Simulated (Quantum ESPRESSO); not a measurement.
The system is MnAu.

```
Au Mn
1.0
     3.18872    0.00000    0.00000
     0.00000    3.18872    0.00000
     0.00000    0.00000    3.30986
Au Mn
1 1
Direct
  0.00000 0.00000 0.00000
  0.50000 0.50000 0.50000
```

The cell comes from a database or a generator and needn't be the stable form of this composition.

Base run:

| Property | Result |
| --- | --- |
| Program | Quantum ESPRESSO 7.5 |
| Functional | PBEsol |
| Potentials or basis | GBRV 1.5 PBEsol |
| Cutoff | 612 eV |
| Density cutoff | 4898 eV |
| k mesh | 8 × 8 × 8 |
| Occupations | fermi-dirac, width 0.05 eV |
| Spin | collinear spin, ferromagnetic start |
| Starting moments | [0.0, 4.0] μB |

Its results: band gap on the k mesh none (metal or under the smearing width); pressure -7.9 GPa; net moment 4.14 μB per cell; site moments Au +0.08; Mn +3.96 μB.

Q: The run is repeated on the same cell with these changes: hubbard terms from none to Au d U = 8 eV, Mn d U = 8 eV. What comes out?

A: Band gap on the k mesh none (metal or under the smearing width); pressure 12.8 GPa; net moment 4.85 μB per cell; site moments Au +0.01; Mn +4.65 μB.

Caveats: the U is typed as a test and isn't derived for this compound (some runs).

Wall times with 2 atoms in the input: PBEsol single point, 33 s; PBEsol+U single point, 34 s. They ran on 2 MPI ranks of Arm Neoverse V2. Launch command: `OMP_NUM_THREADS=1 mpirun -n 2 pw.x -nk 2 -in pw.in > pw.out`. This isn't a like-for-like benchmark. The hosts were shared with other jobs.
